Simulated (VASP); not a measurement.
LiH2N, 16 atoms in the cell. It takes space group P-42_1m (No. 113, tetragonal). Conventional cell: a = 3.550 Å, b = 3.550 Å, c = 4.748 Å, α = 90.00°, β = 90.00°, γ = 90.00°. Li (site symmetry -4) has 4 N at 2.06 Å and 4 H at 2.17 Å as nearest neighbours. H (site symmetry m) is surrounded by 1 N at 1.02 Å. Around N (site symmetry 2mm) lie 2 H at 1.02 Å. Measurements of this composition are mostly on another form, of space group No. 82. The cell isn't the ideal one: the relaxed cell repeated 2 times, on the trajectory's mesh.

| Quantity | Value |
| --- | --- |
| Program | VASP 6.6.1 |
| Task | single point |
| Functional | PBEsol |
| Potentials or basis | VASP PAW PBE potentials, release 64 (Li_sv, H, N) |
| Cutoff | 520 eV |
| k mesh | 2 × 2 × 2, shifted |
| Occupations | gaussian, width 0.1 eV |
| Spin | no spin polarisation |
| Dipole correction | no |
| Further INCAR settings | LREAL = Auto; ALGO = Fast; EDIFF = 1e-06; NBANDS = 34; ISYM = 0 |

Potentials or basis: VASP PAW PBE potentials, release 64 (Li_sv, H, N).

The run is started by

```console
$ cat potpaw_PBE.64/Li_sv/POTCAR potpaw_PBE.64/H/POTCAR potpaw_PBE.64/N/POTCAR > POTCAR
$ mpirun -np 1 vasp_std > vasp.out
```

Hardware: 1 thread of AMD EPYC 9R45 96-Core Processor (Zen 5), with other jobs on the host.

**Question.** How long does it take, and how much memory?

**Answer.** Run time: 70 s on 1 thread of AMD EPYC 9R45 96-Core Processor (Zen 5) (shared host), peak memory 0.22 GiB. Counts: scf iterations 24, k points 8.
